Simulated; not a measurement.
input.yaml

```yaml
crystal:
  lattice:
    - [3.9230202459, -3.9062252476, 0.0687142629]
    - [3.9230202459, 3.9062252476, 0.0687142629]
    - [-3.8448711173, 0.0, 3.8241278129]
  atoms:
    - { symbol: Ge, position: [0.27729871, 0.27729871, 0.4976894073] }
    - { symbol: Ge, position: [0.72270129, 0.72270129, 0.5023105927] }
    - { symbol: Pt, position: [0.267594146, 0.732405854, 0.5] }
    - { symbol: Pt, position: [0.732405854, 0.267594146, 0.5] }
    - { symbol: Pt, position: [0.7211428647, 0.7211428647, 0.05664832] }
    - { symbol: Pt, position: [0.2788571353, 0.2788571353, 0.94335168] }
    - { symbol: Pt, position: [0.8052474233, 0.1947525767, 0.0] }
    - { symbol: Pt, position: [0.1947525767, 0.8052474233, 0.0] }
basis:
  ecutwfc: 500
kpoints:
  mp_grid: { grid: [8, 8, 10] }
hamiltonian:
  xc: r2scan
scf:
  occupations: { method: gaussian, width: 0.1 }
output:
  forces: true
  stress: true
  eigenvalues: true
relax:
  adjacent_minimum: "off"
  f_tol: 0.01
  max_steps: 30
  cell: { stress_tol: 0.1, fix: [volume] }
```

Run as
```bash
dft run input.yaml --threads 2 --pin off --max-ram 5120MiB --backend cpu --events-out ev --progress --plain --runs-dir out
```

Method: DFT r2SCAN, scalar-relativistic, plane waves, PAW.

From the run's log, abridged:

```
Pseudopotentials: kind: paw
Pseudopotential: Ge, paw, valence charge 14, recommended cutoff 500 eV (meta_gga)
Pseudopotential: Pt, paw, valence charge 18, recommended cutoff 500 eV (meta_gga)
Functional definition: r2SCAN
Crystal: 8 atoms, lattice volume = 119.267 Å³
Basis set: ecut = 500 eV, 3003 PW (Γ), exchange–correlation on 180×180×160 points (64 copies of the dense FFT grid, shifted against one another)
Bands: 82, of which v1, the nominal top of the filled ones, is band 68 counted from 1 (67 counted from 0)
Symmetry: 4 space group operations
Space group: C2/m (ITA 12), of the structure as read, at distance tolerance 4.9e-5 Å
k-points: 186 of 640
Initial density: superposition of atomic densities (neutral atoms: chi_scale 0, normalization atom), corrected by the library's trained network
Initial wavefunctions: pseudopotential atomic-orbital guess
Functional: x = r2scan, c = r2scan; τ floored in thin density (d = 2e-4 eV/Å³)
SCF iter   1: F=—  HF=-83828.964523 eV  |F-HF|=—  |Δ(HF+E_count)|=         —  Δρ=1.40e-2  dr2=2.21e-1  dr2_τ=7.64e-2  ethr=1.77e-3  ⟨swp⟩=6.0  Hψ=54255  notcnv=0  defer=11
SCF iter   2: F=—  HF=-83828.995511 eV  |F-HF|=—  |Δ(HF+E_count)|=   3.10e-2  Δρ=6.23e-3  dr2=4.07e-2  dr2_τ=4.74e-3  ethr=1.62e-4  ⟨swp⟩=2.0  Hψ=23779  notcnv=0  defer=1262
SCF iter   3: F=—  HF=-83828.997886 eV  |F-HF|=—  |Δ(HF+E_count)|=   2.38e-3  Δρ=1.93e-3  dr2=2.73e-3  dr2_τ=1.37e-4  ethr=2.99e-5  ⟨swp⟩=2.0  Hψ=19836  notcnv=0  defer=1262
SCF iter   4: F=—  HF=-83828.999385 eV  |F-HF|=—  |Δ(HF+E_count)|=   1.50e-3  Δρ=5.64e-4  dr2=3.43e-4  dr2_τ=2.34e-5  ethr=2.01e-6  ⟨swp⟩=2.0  Hψ=20859  notcnv=0  defer=1262
SCF iter   5: F=—  HF=-83828.999345 eV  |F-HF|=—  |Δ(HF+E_count)|=   3.95e-5  Δρ=2.71e-4  dr2=7.76e-5  dr2_τ=2.89e-6  ethr=2.52e-7  ⟨swp⟩=2.0  Hψ=21326  notcnv=0  defer=1262
SCF iter   6: F=—  HF=-83828.999701 eV  |F-HF|=—  |Δ(HF+E_count)|=   3.56e-4  Δρ=8.55e-5  dr2=7.41e-6  dr2_τ=1.17e-6  ethr=5.71e-8  ⟨swp⟩=2.0  Hψ=21621  notcnv=0  defer=1262
SCF iter   7: F=—  HF=-83828.999703 eV  |F-HF|=—  |Δ(HF+E_count)|=   1.16e-6  Δρ=2.86e-5  dr2=1.32e-6  dr2_τ=2.26e-7  ethr=5.45e-9  ⟨swp⟩=2.0  Hψ=21622  notcnv=0  defer=1262
SCF iter   8: F=—  HF=-83828.999703 eV  |F-HF|=—  |Δ(HF+E_count)|=   2.36e-7  Δρ=1.27e-5  dr2=2.68e-7  dr2_τ=3.23e-8  ethr=9.68e-10  ⟨swp⟩=2.0  Hψ=20015  notcnv=0  defer=1262
SCF iter   9: F=-83828.999703 eV  HF=-83828.999703 eV  |F-HF|=2.40e-9  |Δ(HF+E_count)|=   5.17e-8  Δρ=3.07e-6  dr2=1.46e-8  dr2_τ=7.95e-10  ethr=7.35e-11  ⟨swp⟩=8.4  Hψ=61830  notcnv=0
SCF 1 converged in 9 iterations: F = -83828.999703 eV  dr2 = 1.46e-8
relax step   1: F+E_penalty+E_count = -83828.99970283 eV  Δ(F+E_penalty+E_count) = +0.000e0 eV  max|allowed force component| = 1.050e-1 eV/Å  Δτ_max = 0.0000 Å  P = +7.547 GPa  Ω = 119.267 Å³  fix = [volume]  reactions: volume +7.547 GPa (9 SCF iters, dr2 threshold 1.00e-7 eV, accepted)
Basis set: ecut = 500 eV, 3017 PW (Γ), exchange–correlation on 180×180×160 points (64 copies of the dense FFT grid, shifted against one another)
Initial density: handed on by an earlier stage of this run
Initial wavefunctions: those handed on with the density
SCF iter   1: F=—  HF=-83828.954583 eV  |F-HF|=—  |Δ(HF+E_count)|=         —  Δρ=1.68e-3  dr2=1.92e-3  dr2_τ=1.32e-1  ethr=1.56e-6  ⟨swp⟩=2.9  Hψ=62227  notcnv=0
SCF iter   2: F=—  HF=-83829.004608 eV  |F-HF|=—  |Δ(HF+E_count)|=   5.00e-2  Δρ=1.08e-3  dr2=6.48e-4  dr2_τ=3.74e-5  ethr=1.41e-6  ⟨swp⟩=2.0  Hψ=27931  notcnv=0
SCF iter   3: F=—  HF=-83829.004953 eV  |F-HF|=—  |Δ(HF+E_count)|=   3.44e-4  Δρ=5.14e-4  dr2=1.76e-4  dr2_τ=1.80e-5  ethr=4.77e-7  ⟨swp⟩=1.1  Hψ=15262  notcnv=0
SCF iter   4: F=—  HF=-83829.004986 eV  |F-HF|=—  |Δ(HF+E_count)|=   3.32e-5  Δρ=7.80e-5  dr2=7.76e-6  dr2_τ=1.34e-6  ethr=1.30e-7  ⟨swp⟩=2.0  Hψ=21907  notcnv=0
SCF iter   5: F=—  HF=-83829.004988 eV  |F-HF|=—  |Δ(HF+E_count)|=   1.74e-6  Δρ=2.98e-5  dr2=1.49e-6  dr2_τ=2.40e-7  ethr=5.71e-9  ⟨swp⟩=2.0  Hψ=21260  notcnv=0
SCF iter   6: F=-83829.004988 eV  HF=-83829.004988 eV  |F-HF|=4.76e-8  |Δ(HF+E_count)|=   1.63e-7  Δρ=1.11e-5  dr2=1.84e-7  dr2_τ=3.55e-8  ethr=5.07e-10  ⟨swp⟩=5.0  Hψ=56730  notcnv=0
SCF 2 converged in 6 iterations: F = -83829.004988 eV  dr2 = 1.84e-7
relax step   2: F+E_penalty+E_count = -83829.00498772 eV  Δ(F+E_penalty+E_count) = -5.285e-3 eV  max|allowed force component| = 5.181e-2 eV/Å  Δτ_max = 0.0144 Å  P = +7.180 GPa  Ω = 119.267 Å³  energy of the carried Pulay correction = -3.083e-17 eV  fix = [volume]  reactions: volume +7.180 GPa (6 SCF iters, dr2 threshold 6.90e-7 eV, accepted)
SCF iter   1: F=—  HF=-83828.966483 eV  |F-HF|=—  |Δ(HF+E_count)|=         —  Δρ=1.94e-3  dr2=1.77e-3  dr2_τ=1.02e-1  ethr=1.39e-6  ⟨swp⟩=2.0  Hψ=56477  notcnv=0
SCF iter   2: F=—  HF=-83829.006125 eV  |F-HF|=—  |Δ(HF+E_count)|=   3.96e-2  Δρ=1.25e-3  dr2=9.19e-4  dr2_τ=3.00e-5  ethr=1.30e-6  ⟨swp⟩=2.0  Hψ=27926  notcnv=0
SCF iter   3: F=—  HF=-83829.006159 eV  |F-HF|=—  |Δ(HF+E_count)|=   3.38e-5  Δρ=5.15e-4  dr2=2.00e-4  dr2_τ=1.65e-5  ethr=6.76e-7  ⟨swp⟩=2.0  Hψ=23182  notcnv=0
SCF iter   4: F=—  HF=-83829.006185 eV  |F-HF|=—  |Δ(HF+E_count)|=   2.63e-5  Δρ=1.13e-4  dr2=1.49e-5  dr2_τ=1.20e-6  ethr=1.47e-7  ⟨swp⟩=2.0  Hψ=22944  notcnv=0
SCF iter   5: F=—  HF=-83829.006456 eV  |F-HF|=—  |Δ(HF+E_count)|=   2.71e-4  Δρ=5.67e-5  dr2=4.01e-6  dr2_τ=3.57e-7  ethr=1.10e-8  ⟨swp⟩=2.8  Hψ=24536  notcnv=0
SCF iter   6: F=—  HF=-83829.006456 eV  |F-HF|=—  |Δ(HF+E_count)|=   2.36e-7  Δρ=2.72e-5  dr2=8.92e-7  dr2_τ=3.77e-8  ethr=2.95e-9  ⟨swp⟩=2.2  Hψ=23305  notcnv=0
SCF iter   7: F=—  HF=-83829.006457 eV  |F-HF|=—  |Δ(HF+E_count)|=   9.24e-8  Δρ=1.15e-5  dr2=1.85e-7  dr2_τ=4.57e-9  ethr=6.56e-10  ⟨swp⟩=2.4  Hψ=26892  notcnv=0
SCF iter   8: F=-83829.006457 eV  HF=-83829.006457 eV  |F-HF|=1.09e-8  |Δ(HF+E_count)|=   2.39e-9  Δρ=5.42e-6  dr2=3.70e-8  dr2_τ=1.04e-9  ethr=1.23e-10  ⟨swp⟩=4.0  Hψ=44908  notcnv=0
SCF 3 converged in 8 iterations: F = -83829.006457 eV  dr2 = 3.70e-8
relax step   3: F+E_penalty+E_count = -83829.00645654 eV  Δ(F+E_penalty+E_count) = -1.469e-3 eV  max|allowed force component| = 2.978e-2 eV/Å  Δτ_max = 0.0163 Å  P = +6.945 GPa  Ω = 119.267 Å³  fix = [volume]  reactions: volume +6.945 GPa (8 SCF iters, dr2 threshold 1.68e-7 eV, accepted)
Basis set: ecut = 500 eV, 3021 PW (Γ), exchange–correlation on 180×180×160 points (64 copies of the dense FFT grid, shifted against one another)
SCF iter   1: F=—  HF=-83829.003734 eV  |F-HF|=—  |Δ(HF+E_count)|=         —  Δρ=4.72e-4  dr2=2.07e-4  dr2_τ=6.61e-3  ethr=1.64e-7  ⟨swp⟩=2.5  Hψ=57722  notcnv=0
SCF iter   2: F=—  HF=-83829.006444 eV  |F-HF|=—  |Δ(HF+E_count)|=   2.71e-3  Δρ=2.81e-4  dr2=4.66e-5  dr2_τ=3.97e-6  ethr=1.53e-7  ⟨swp⟩=2.0  Hψ=27917  notcnv=0
SCF iter   3: F=—  HF=-83829.006706 eV  |F-HF|=—  |Δ(HF+E_count)|=   2.61e-4  Δρ=1.12e-4  dr2=1.07e-5  dr2_τ=1.52e-6  ethr=3.43e-8  ⟨swp⟩=2.8  Hψ=22562  notcnv=0
SCF iter   4: F=—  HF=-83829.006708 eV  |F-HF|=—  |Δ(HF+E_count)|=   2.23e-6  Δρ=2.37e-5  dr2=8.11e-7  dr2_τ=1.01e-7  ethr=7.90e-9  ⟨swp⟩=2.0  Hψ=23407  notcnv=0
SCF iter   5: F=—  HF=-83829.006708 eV  |F-HF|=—  |Δ(HF+E_count)|=   4.18e-9  Δρ=1.06e-5  dr2=2.00e-7  dr2_τ=2.35e-8  ethr=5.96e-10  ⟨swp⟩=2.5  Hψ=20505  notcnv=0
SCF iter   6: F=-83829.006708 eV  HF=-83829.006708 eV  |F-HF|=1.15e-8  |Δ(HF+E_count)|=   1.70e-8  Δρ=4.06e-6  dr2=3.18e-8  dr2_τ=9.35e-10  ethr=4.07e-11  ⟨swp⟩=4.1  Hψ=47608  notcnv=0
SCF 4 converged in 6 iterations: F = -83829.006708 eV  dr2 = 3.18e-8
relax step   4: F+E_penalty+E_count = -83829.00670816 eV  Δ(F+E_penalty+E_count) = -2.516e-4 eV  max|allowed force component| = 1.000e-2 eV/Å  Δτ_max = 0.0035 Å  P = +6.921 GPa  Ω = 119.267 Å³  fix = [volume]  reactions: volume +6.921 GPa (6 SCF iters, dr2 threshold 5.54e-8 eV, accepted)
Initial wavefunctions: pseudopotential atomic-orbital guess (no wavefunctions were taken with the density)
SCF iter   1: F=—  HF=-83829.006373 eV  |F-HF|=—  |Δ(HF+E_count)|=         —  Δρ=1.04e-4  dr2=2.80e-7  dr2_τ=3.35e-7  ethr=8.55e-8  ⟨swp⟩=3.9  Hψ=90969  notcnv=0
SCF iter   2: F=—  HF=-83829.006698 eV  |F-HF|=—  |Δ(HF+E_count)|=   3.25e-4  Δρ=5.26e-5  dr2=7.96e-8  dr2_τ=1.00e-6  ethr=2.06e-10  ⟨swp⟩=2.2  Hψ=27979  notcnv=0
SCF iter   3: F=—  HF=-83829.006721 eV  |F-HF|=—  |Δ(HF+E_count)|=   2.33e-5  Δρ=1.50e-6  dr2=3.78e-9  dr2_τ=6.94e-10  ethr=5.85e-11  ⟨swp⟩=2.0  Hψ=21585  notcnv=0
SCF iter   4: F=—  HF=-83829.006721 eV  |F-HF|=—  |Δ(HF+E_count)|=   1.16e-9  Δρ=8.05e-7  dr2=1.06e-9  dr2_τ=1.07e-10  ethr=2.78e-12  ⟨swp⟩=2.0  Hψ=21170  notcnv=0
SCF iter   5: F=-83829.006721 eV  HF=-83829.006721 eV  |F-HF|=4.37e-11  |Δ(HF+E_count)|=   1.70e-9  Δρ=2.83e-7  dr2=1.07e-10  dr2_τ=2.29e-11  ethr=1.00e-12  ⟨swp⟩=4.4  Hψ=49847  notcnv=0
SCF 5 converged in 5 iterations: F = -83829.006721 eV  dr2 = 1.07e-10
SCF iter   1: F=—  HF=-83829.004943 eV  |F-HF|=—  |Δ(HF+E_count)|=         —  Δρ=2.47e-4  dr2=3.60e-5  dr2_τ=4.14e-3  ethr=2.73e-8  ⟨swp⟩=2.0  Hψ=51235  notcnv=0
SCF iter   2: F=—  HF=-83829.006479 eV  |F-HF|=—  |Δ(HF+E_count)|=   1.54e-3  Δρ=1.68e-4  dr2=1.57e-5  dr2_τ=1.76e-6  ethr=2.65e-8  ⟨swp⟩=2.0  Hψ=27938  notcnv=0
SCF iter   3: F=—  HF=-83829.006487 eV  |F-HF|=—  |Δ(HF+E_count)|=   8.10e-6  Δρ=1.01e-4  dr2=6.05e-6  dr2_τ=6.11e-7  ethr=1.16e-8  ⟨swp⟩=1.0  Hψ=15253  notcnv=0
SCF iter   4: F=—  HF=-83829.006761 eV  |F-HF|=—  |Δ(HF+E_count)|=   2.74e-4  Δρ=1.10e-5  dr2=8.56e-8  dr2_τ=2.37e-8  ethr=4.45e-9  ⟨swp⟩=2.0  Hψ=24195  notcnv=0
SCF iter   5: F=—  HF=-83829.006761 eV  |F-HF|=—  |Δ(HF+E_count)|=   3.37e-8  Δρ=4.65e-6  dr2=1.84e-8  dr2_τ=2.75e-9  ethr=6.29e-11  ⟨swp⟩=2.0  Hψ=21512  notcnv=0
SCF iter   6: F=-83829.006761 eV  HF=-83829.006761 eV  |F-HF|=1.46e-10  |Δ(HF+E_count)|=   1.34e-8  Δρ=1.10e-6  dr2=1.93e-9  dr2_τ=2.24e-10  ethr=4.62e-12  ⟨swp⟩=4.0  Hψ=47649  notcnv=0
SCF 6 converged in 6 iterations: F = -83829.006761 eV  dr2 = 1.93e-9
relax step   6: F+E_penalty+E_count = -83829.00676089 eV  Δ(F+E_penalty+E_count) = -3.952e-5 eV  max|allowed force component| = 5.271e-3 eV/Å  Δτ_max = 0.0026 Å  P = +6.929 GPa  Ω = 119.267 Å³  fix = [volume]  reactions: volume +6.929 GPa (6 SCF iters, dr2 threshold 6.29e-9 eV, accepted)
SCF iter   1: F=—  HF=-83829.006489 eV  |F-HF|=—  |Δ(HF+E_count)|=         —  Δρ=1.37e-6  dr2=2.46e-9  dr2_τ=3.17e-10  ethr=8.53e-8  ⟨swp⟩=3.9  Hψ=91040  notcnv=0
SCF iter   2: F=—  HF=-83829.006761 eV  |F-HF|=—  |Δ(HF+E_count)|=   2.72e-4  Δρ=8.66e-7  dr2=1.07e-9  dr2_τ=1.94e-10  ethr=1.81e-12  ⟨swp⟩=3.7  Hψ=38346  notcnv=0
SCF iter   3: F=—  HF=-83829.006761 eV  |F-HF|=—  |Δ(HF+E_count)|=  2.62e-10  Δρ=5.45e-7  dr2=4.53e-10  dr2_τ=1.32e-11  ethr=1.00e-12  ⟨swp⟩=1.0  Hψ=15253  notcnv=0
SCF iter   4: F=-83829.006761 eV  HF=-83829.006761 eV  |F-HF|=2.91e-11  |Δ(HF+E_count)|=  3.06e-10  Δρ=2.12e-7  dr2=9.06e-11  dr2_τ=5.40e-12  ethr=1.00e-12  ⟨swp⟩=5.4  Hψ=53787  notcnv=0
SCF 7 converged in 4 iterations: F = -83829.006761 eV  dr2 = 9.06e-11
SCF converged after 4 iterations
Free energy (F): -83829.006761 eV
Harris-Foulkes:  -83829.006761 eV  (|F-HF|=2.91e-11)
Internal energy: -83828.999000 eV  (E = F + TS)
E sigma→0 (E₀):  -83829.002880 eV
Entropy (-TS):   -0.007761 eV (-0.970 meV/atom)
Fermi energy:    21.536012 eV
--- Per-component energies (eV) ---
  E_band       = -1055.456281
  E_kinetic    = 4066.446673
  E_local      = -12850.108647  (includes V_loc(G=0)·N_el)
  E_nonlocal   = 2056.184961
  E_hartree    = 5074.879441
  E_xc         = -1645.206453
  E_vxc        = -2171.677353  (∫ρ·V_xc dr)
  E_paw        = -60952.550857  (= ΣΔE_a)
  E_vpaw       = -2444.394485  (= ΣTr[D̂ρ^β])
  E_aug_tail   = 0.000945  (compensation charges beyond the density's cutoff)
  E_vtau       = 138.333012  (kinetic-family band-sum trace: ∫τ·v_τ [+ j·A + Jᵃ·Aᵃ] dr)
  E_ewald      = -19575.084564
  E_core_change = -3.560498  (= ΣΔE_core)
  E_smearing   = -0.007761  (= −TS)
--- Forces (eV/Å), atoms counted from 1 ---
  atom   1  Ge     0.00385669     0.00000000     0.00269914
  atom   2  Ge    -0.00385669     0.00000000    -0.00269914
  atom   3  Pt     0.00000000    -0.00319216     0.00000000
  atom   4  Pt     0.00000000     0.00319216     0.00000000
  atom   5  Pt    -0.00002244     0.00000000    -0.00526892
  atom   6  Pt     0.00002244     0.00000000     0.00526892
  atom   7  Pt     0.00000000    -0.00027285     0.00000000
  atom   8  Pt     0.00000000     0.00027285     0.00000000
--- Stress (GPa, compression-positive) ---
        6.896525       0.000000      -0.016790
        0.000000       6.914543       0.000000
       -0.016790       0.000000       6.976339
  P = ⅓ Tr σ = 6.9291 GPa (69.291 kbar)
--- Band table (eV; the first three rows and the last of 186) ---
  k-point 0: bands = ["-79.1506", "-79.1380", "-79.1235", "-79.1204", "-79.1147", "-79.1081", "-32.9995", "-32.9973", "-32.9939", "-32.9541", "-32.9258", "-32.9153", "-32.9061", "-32.8695", "-32.7745", "-32.7503", "-32.7483", "-32.7179", "-32.6558", "-32.6276", "-32.6012", "-32.6004", "-32.5983", "-32.5794", "-4.4938", "-4.4892", "-4.4814", "-4.4735", "-4.4692", "-4.4664", "-4.4618", "-4.4603", "-4.4589", "-4.4491", "8.3454", "10.4980", "14.0131", "14.7995", "14.8341", "14.9799", "15.1741", "15.2459", "15.5264", "15.5385", "16.2580", "16.6164", "16.7442", "17.2909", "17.3660", "17.6319", "17.6451", "17.8951", "18.3298", "18.3689", "18.5313", "18.5590", "18.5613", "18.5863", "18.6881", "19.02 ...
  k-point 1: bands = ["-79.1500", "-79.1380", "-79.1235", "-79.1206", "-79.1147", "-79.1085", "-32.9960", "-32.9926", "-32.9889", "-32.9466", "-32.9231", "-32.9088", "-32.9033", "-32.8674", "-32.7779", "-32.7583", "-32.7465", "-32.7222", "-32.6587", "-32.6329", "-32.6036", "-32.6029", "-32.5994", "-32.5871", "-4.4935", "-4.4892", "-4.4808", "-4.4730", "-4.4688", "-4.4658", "-4.4616", "-4.4604", "-4.4581", "-4.4495", "8.4595", "10.5228", "14.0564", "14.7532", "14.8316", "14.9768", "15.1588", "15.3456", "15.5230", "15.5295", "16.2595", "16.6111", "16.7407", "16.9582", "17.4063", "17.4108", "17.5361", "17.8264", "18.1632", "18.3271", "18.3473", "18.3962", "18.4995", "18.7079", "18.7893", "19.21 ...
  k-point 2: bands = ["-79.1482", "-79.1379", "-79.1235", "-79.1212", "-79.1146", "-79.1097", "-32.9854", "-32.9802", "-32.9743", "-32.9256", "-32.9179", "-32.8955", "-32.8902", "-32.8587", "-32.7888", "-32.7745", "-32.7490", "-32.7340", "-32.6684", "-32.6455", "-32.6176", "-32.6097", "-32.6048", "-32.5996", "-4.4928", "-4.4893", "-4.4794", "-4.4717", "-4.4676", "-4.4641", "-4.4611", "-4.4605", "-4.4565", "-4.4503", "8.7906", "10.5960", "14.0419", "14.5614", "14.7453", "15.1133", "15.1422", "15.4177", "15.5400", "15.6956", "16.2416", "16.2896", "16.7186", "16.7513", "17.1417", "17.3579", "17.6278", "17.6522", "17.8649", "17.9091", "17.9938", "18.2858", "18.3337", "18.8283", "18.9200", "19.46 ...
  k-point 185: bands = ["-79.1393", "-79.1379", "-79.1312", "-79.1236", "-79.1160", "-79.1073", "-32.9963", "-32.9518", "-32.9051", "-32.9027", "-32.8766", "-32.8716", "-32.8503", "-32.8128", "-32.8097", "-32.7905", "-32.7764", "-32.7439", "-32.7143", "-32.7013", "-32.6610", "-32.6522", "-32.6271", "-32.5831", "-4.4870", "-4.4857", "-4.4714", "-4.4708", "-4.4652", "-4.4642", "-4.4636", "-4.4601", "-4.4525", "-4.4481", "10.2054", "10.8223", "12.8412", "13.8831", "14.0764", "15.0173", "15.0568", "15.1396", "15.3968", "15.9520", "16.2804", "16.6464", "16.6678", "16.9215", "16.9769", "17.2599", "17.4723", "17.5726", "17.6563", "17.7804", "17.8692", "18.1392", "18.2977", "18.3501", "18.4908", "18 ...
--- Relaxed structure (5 steps of the walk, 5 accepted, 2 SCFs on fresh bases) ---
  F+E_penalty+E_count = -83829.00676089 eV   max|allowed force component| = 5.269e-3 eV/Å   (the final SCF, on the basis selected at the relaxed cell)
  cell:  # Å, volume = 119.2674 Å³
    - [3.91044604, -3.90272137, 0.05972034]
    - [3.91044604, 3.90272137, 0.05972034]
    - [-3.84174710, 0.0, 3.84882027]
  atoms:
    - { symbol: Ge, position: [0.27337906, 0.27337906, 0.49752356] }
    - { symbol: Ge, position: [0.72662093, 0.72662093, 0.50247643] }
    - { symbol: Pt, position: [0.26664402, 0.73335597, 0.49999999] }
    - { symbol: Pt, position: [0.73335597, 0.26664402, 0.49999999] }
    - { symbol: Pt, position: [0.72064391, 0.72064391, 0.05137717] }
    - { symbol: Pt, position: [0.27935608, 0.27935608, 0.94862282] }
    - { symbol: Pt, position: [0.80342385, 0.19657614, 0.0] }
    - { symbol: Pt, position: [0.19657614, 0.80342385, 0.0] }
```

The relaxation met its thresholds.

The run took 6.4 min on 2 threads of Oxide Virtual Turin-like Processor (Zen 5) (shared host), peak memory 1.9 GiB.

Spin–orbit coupling is left out, which can shift energies with elements as heavy as these.